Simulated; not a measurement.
The cell is COD entry 1537395, as deposited and not checked against the literature; nothing was relaxed.

Input and log of a run on CaSi: DFT, PBE, PAW with the program's default frozen-core files, scalar-relativistic.

Command: `dft run input.yaml --threads 1 --pin off --max-ram 3072MiB --backend cpu --events-out ev --progress --plain --runs-dir out` The run took about 51 s on 1 thread of a shared machine.

```yaml
crystal:
  lattice:
    - [2.295, -5.3975, 0.0]
    - [2.295, 5.3975, 0.0]
    - [0.0, 0.0, 3.91]
  atoms:
    - { symbol: Ca, position: [0.64, 0.36, 0.25] }
    - { symbol: Ca, position: [0.36, 0.64, 0.75] }
    - { symbol: Si, position: [0.93, 0.07, 0.25] }
    - { symbol: Si, position: [0.07, 0.93, 0.75] }
kpoints:
  mp_grid: { grid: [9, 9, 9] }
  band_path:
    path:
      - [0.0, 0.0, 0.0]
      - [-0.5, 0.5, 0.0]
      - [-0.2951980904, 0.7048019096, 0.0]
      - [0.2951980904, 0.2951980904, 0.0]
      - [0.0, 0.0, 0.0]
      - [0.0, 0.0, 0.5]
      - [0.2951980904, 0.2951980904, 0.5]
      - [-0.2951980904, 0.7048019096, 0.5]
      - [-0.5, 0.5, 0.5]
    npoints: 8
scf:
  occupations: { method: fermi_dirac, width: 0.08 }
hamiltonian:
  xc: pbe
  pseudopotentials: { kind: paw }
output:
  forces: true
  stress: true
  eigenvalues: true
  efg: { contact_densities: true }
  populations: true
  bader: true
  dos: { projected: true, de: 0.2, e_range: [-14, 8] }
```

Output:

```
Engine: dft
Pseudopotentials: kind: paw
Pseudopotential: Ca, paw, valence charge 10, recommended cutoff 420 eV (normal)
Pseudopotential: Si, paw, valence charge 4, recommended cutoff 420 eV (normal)
Functional definition: PBE
  parameter kappa = 0.804
  parameter beta = 0.06672455060314922
  exchange = pbe_x(kappa = kappa, mu = beta*pi^2/3)
  correlation = pbe_c(beta = beta)
Crystal: 4 atoms, lattice volume = 96.868 Å³
Basis set: ecut = 420 eV, 1893 PW (Γ), exchange–correlation on 80×80×54 points (8 copies of the dense FFT grid, shifted against one another)
Bands: 18, of which v1, the nominal top of the filled ones, is band 14 counted from 1 (13 counted from 0)
Symmetry: 8 space group operations
Space group: Cmcm (ITA 63), of the structure as read, at distance tolerance 4.6e-5 Å
k-points: 125 of 729
Non-local potential: Ca, projectors of the file, l = 0: 3, l = 1: 2, l = 2: 2
Non-local potential: Si, projectors of the file, l = 0: 2, l = 1: 2, l = 2: 2
PAW form: soft (Blöchl's): semilocal exchange-correlation on the pseudo side does not see the compensation charge
PAW one-centre angular grid: Ca, 110 points (default); XC on 64 Gauss nodes
PAW one-centre angular grid: Si, 110 points (default); XC on 64 Gauss nodes
Initial density: superposition of atomic densities (neutral atoms: chi_scale 0, normalization atom), corrected by the library's trained network
Initial wavefunctions: pseudopotential atomic-orbital guess
Functional: x = pbe(κ = 0.804, μ = 0.2195149727645171), c = pbe(β = 0.06672455060314922)
SCF iter   1: F=—  HF=-4907.527624 eV  |F-HF|=—  |Δ(HF+E_count)|=         —  Δρ=1.93e-3  dr2=9.67e-3  ethr=1.77e-3  ⟨swp⟩=8.1  Hψ=14160  notcnv=0
preconditioner: auto → Kerker (q_TF=auto, 2.218 Å⁻¹)  [metal: Δε(μ)=0.023 eV  Ē_g=5.605 eV  σ=0.080 eV  W_gap=0.07  n_scr=20 (ndim 8)  ℏωp=13.1 eV  f_vac=0.000  D(μ)=1.81/eV (n_scr^D=8)]
SCF iter   2: F=—  HF=-4907.526684 eV  |F-HF|=—  |Δ(HF+E_count)|=   9.40e-4  Δρ=1.12e-3  dr2=3.18e-3  ethr=3.45e-5  ⟨swp⟩=1.9  Hψ=3596  notcnv=0
SCF iter   3: F=—  HF=-4907.526062 eV  |F-HF|=—  |Δ(HF+E_count)|=   6.22e-4  Δρ=1.61e-4  dr2=3.74e-5  ethr=1.14e-5  ⟨swp⟩=2.0  Hψ=2946  notcnv=0
SCF iter   4: F=—  HF=-4907.526054 eV  |F-HF|=—  |Δ(HF+E_count)|=   7.92e-6  Δρ=4.54e-5  dr2=4.04e-6  ethr=1.33e-7  ⟨swp⟩=2.1  Hψ=3050  notcnv=0
SCF iter   5: F=—  HF=-4907.526054 eV  |F-HF|=—  |Δ(HF+E_count)|=   1.32e-7  Δρ=1.52e-5  dr2=5.34e-7  ethr=1.44e-8  ⟨swp⟩=2.5  Hψ=3763  notcnv=0
SCF iter   6: F=-4907.526054 eV  HF=-4907.526054 eV  |F-HF|=1.32e-8  |Δ(HF+E_count)|=   6.94e-8  Δρ=3.88e-6  dr2=3.65e-8  ethr=3.57e-10  ⟨swp⟩=6.0  Hψ=10792  notcnv=0
SCF 1 converged in 6 iterations: F = -4907.526054 eV  dr2 = 3.65e-8
  greatest PAW one-centre occupation: 0.995 electrons in one spin orbital (limit 2), on the Ca atom at site 1 (counted from 0), in its partial waves of l = 0
NSCF: frozen V_eff on 65 k-points
SCF converged after 6 iterations
Free energy (F): -4907.526054 eV
Harris-Foulkes:  -4907.526054 eV  (|F-HF|=1.32e-8)
Internal energy: -4907.488768 eV  (E = F + TS)
E sigma→0 (E₀):  -4907.507411 eV
Entropy (-TS):   -0.037286 eV (-9.321 meV/atom)
Fermi energy:    7.440603 eV
--- Per-component energies (eV) ---
  E_band       = -268.558363
  E_kinetic    = 635.955942
  E_local      = -1577.743424  (includes V_loc(G=0)·N_el)
  E_nonlocal   = 178.499061
  E_hartree    = 532.229335
  E_xc         = -384.981325
  E_vxc        = -436.083505  (∫ρ·V_xc dr)
  E_paw        = -2741.864560  (= ΣΔE_a)
  E_vpaw       = -133.645811  (= ΣTr[D̂ρ^β])
  E_aug_tail   = 0.000000  (compensation charges beyond the density's cutoff)
  E_ewald      = -1549.583798
  E_smearing   = -0.037286  (= −TS)
  E_closure    = 0.000000  (closes the sum)
  Σ components = -4907.526054   (vs F -4907.526054, Δ=0.00e0)
--- Forces (eV/Å), atoms counted from 1 ---
  atom   1  Ca     0.00000000     0.07156510     0.00000000
  atom   2  Ca     0.00000000    -0.07156510     0.00000000
  atom   3  Si     0.00000000    -0.14336283     0.00000000
  atom   4  Si     0.00000000     0.14336283     0.00000000
  max |Σ_I F_I| component: 0.00e0 eV/Å
--- Stress (GPa, compression-positive) ---
       -1.329536       0.000000       0.000000
        0.000000      -0.902121       0.000000
        0.000000       0.000000      -0.940109
  P = ⅓ Tr σ = -1.0573 GPa (-10.573 kbar)
--- PAW observables at the nuclei: V_zz in 10²¹ V/m², potentials from the cell's mean, atoms counted from 1 ---
  atom   1  Ca V_zz =    -0.743635   η = 0.4377   by run symmetry: allowed
            electrostatic potential = -2213.415260 V   contact ρ = 41254.672451 e/Å³
  atom   2  Ca V_zz =    -0.743635   η = 0.4377   by run symmetry: allowed
            electrostatic potential = -2213.415260 V   contact ρ = 41254.672451 e/Å³
  atom   3  Si V_zz =    -2.599345   η = 0.9027   by run symmetry: allowed
            electrostatic potential = -1358.981718 V   contact ρ = 12812.744775 e/Å³
  atom   4  Si V_zz =    -2.599345   η = 0.9027   by run symmetry: allowed
            electrostatic potential = -1358.981718 V   contact ρ = 12812.744775 e/Å³
--- Band table (eV; the first three rows and the last of 125) ---
  k-point 0: bands = ["-33.6514", "-33.6245", "-14.7950", "-14.7045", "-14.6724", "-14.6514", "-14.6126", "-14.5763", "-2.6239", "2.1657", "4.8428", "5.1852", "5.7705", "7.2457", "8.2626", "8.3100", "10.2338", "10.4440"]
  k-point 1: bands = ["-33.6500", "-33.6247", "-14.7886", "-14.7023", "-14.6721", "-14.6595", "-14.6168", "-14.5888", "-2.5072", "2.1554", "4.9390", "4.9560", "5.2354", "7.9972", "8.0361", "8.2778", "9.9786", "10.0457"]
  k-point 2: bands = ["-33.6462", "-33.6256", "-14.7708", "-14.6965", "-14.6790", "-14.6718", "-14.6296", "-14.6210", "-2.1609", "1.9113", "4.1218", "5.1969", "5.3836", "7.4755", "8.0024", "8.6747", "9.3286", "9.6309"]
  k-point 124: bands = ["-33.6335", "-33.6327", "-14.7818", "-14.7745", "-14.6855", "-14.6716", "-14.6193", "-14.6133", "-0.6569", "0.2500", "3.6710", "4.4951", "6.1337", "6.6148", "8.2848", "8.7474", "9.6723", "9.8049"]
--- Löwdin populations: 4 sites ---
  site symbol       q [e]
     0     Ca      8.4866
     1     Ca      8.4866
     2     Si      5.1231
     3     Si      5.1231
  spilling = 0.027883 (of n_electrons = 28.000000)
--- Bader charges: 4 sites ---
  site symbol  charge [e]  shift [e]
     0     Ca      1.2730     0.0000
     1     Ca      1.2731     0.0000
     2     Si     -1.2730     0.0000
     3     Si     -1.2731     0.0000
  estimated error of the sums over rays = 6.7e-4 e
```
